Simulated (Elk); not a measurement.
**InP in Elk: the effect of functional**

InP:

```xyz
4
Lattice="4.1681 0.0000 0.0000 -2.0841 3.6097 0.0000 0.0000 0.0000 6.8400" Properties=species:S:1:pos:R:3 pbc="T T T"
In    0.0000    2.4065    0.0013
In    2.0841    1.2032    3.4213
P     0.0000    2.4065    2.5637
P     2.0841    1.2032    5.9837
```

Measurements of this composition are mostly on another form, of space group No. 216.

Alike in all runs:

* Program: Elk 11.2.3 (patched build)
* Task: band structure
* Potentials or basis: APW+lo
* rgkmax: 8
* k mesh: 7 × 7 × 4
* Occupations: fermi-dirac, width 0.05 eV
* Spin: no spin polarisation

Q: One run gave: gap on the mesh 0.42 eV. Which functional did it use?
A. PBEsol
B. LDA
C. TB-mBJ

A: B.

```csv
functional,gap on the mesh (eV)
PBEsol,0.55
LDA,0.42
TB-mBJ,1.65
```

Caveats: spin-orbit coupling is left out, which moves the levels of the heavy elements; some core charge leaks from the spheres; this is a model potential without an energy functional, so only levels have meaning (some runs).

Wall time of the runs with 4 atoms in the input: PBEsol band structure, 80 s; LDA band structure, 82 s; TB-mBJ band structure, 5.9 min. They ran on 4 threads of Arm Neoverse V2. Launch command: `OMP_NUM_THREADS=4 elk`. Each time covers all that its run computed. The hosts were shared with other jobs, which can slow a run.
